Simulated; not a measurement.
# TiAu: changing the pressure

The cell as given:

```xyz
4
Lattice="4.6151 0.0000 0.0000 0.0000 2.9552 0.0000 0.0000 0.0000 4.9475" Properties=species:S:1:pos:R:3 pbc="T T T"
Au    3.4613    1.4776    3.3440
Au    1.1538    1.4776    1.6035
Ti    3.4613    0.0000    0.8896
Ti    1.1538    0.0000    4.0579
```

The cell is a database's computed one, not the measured one.

Kept alike: task relaxation of cell and atoms; functional PBEsol; k mesh 6 × 9 × 6; occupations fermi-dirac, width 0.05 eV; no spin polarisation. Program: an electronic-structure code, all-electron LAPW, scalar-relativistic. The mesh is that of the run's cell of 4 atoms. No spin-orbit coupling.

| run | volume (Å³/atom) | first edge of the run's cell (Å) | third edge of the run's cell (Å) |
| --- | --- | --- | --- |
| A | 14.644 | 4.499 | 4.850 |
| B | 15.355 | 4.540 | 4.855 |
| C | 16.227 | 4.617 | 4.916 |
| D | 15.760 | 4.576 | 4.882 |

The relaxations keep at least the cell's symmetry (Pmma). For a metal such a mesh leaves the last digits unconverged. Runs of this series that gave no sound value for these columns are left out. The runs follow the start's structure, whether or not it is the stable one at these pressures. P is the pressure aimed at, which the runs meet within some hundredths to tenths of a GPa.

Question: The runs differ in the pressure alone: 0; 5; 10; 20 GPa. Which run is which?

Answer: Run A is 20 GPa; run B is 10 GPa; run C is 0 GPa; run D is 5 GPa. The volume falls from 16.227 to 14.644 Å³/atom between 0 and 20 GPa. The volume falls ever more slowly, since the solid stiffens under load. At the pressures aimed at, which the runs meet within some tenths of a GPa, the step from 0 to 5 GPa gives a mean bulk modulus near 171 GPa, the last step 211 GPa. The first edge of the run's cell falls from 4.617 to 4.499 Å between 0 and 20 GPa. The third edge of the run's cell falls from 4.916 to 4.850 Å between 0 and 20 GPa.

Run times: 4 timed runs behind this (PBEsol cell relaxation; inputs of 4 atoms) needed 77 s to 2.2 min of wall time each, on 2 threads of AMD EPYC 9R45 (Zen 5). Launch command: `dft run input.yaml --threads 2 --pin off --max-ram 8192MiB --backend cpu --events-out ev --progress --plain --runs-dir out`. The hosts were shared, so the times are rough. The program was a development build.
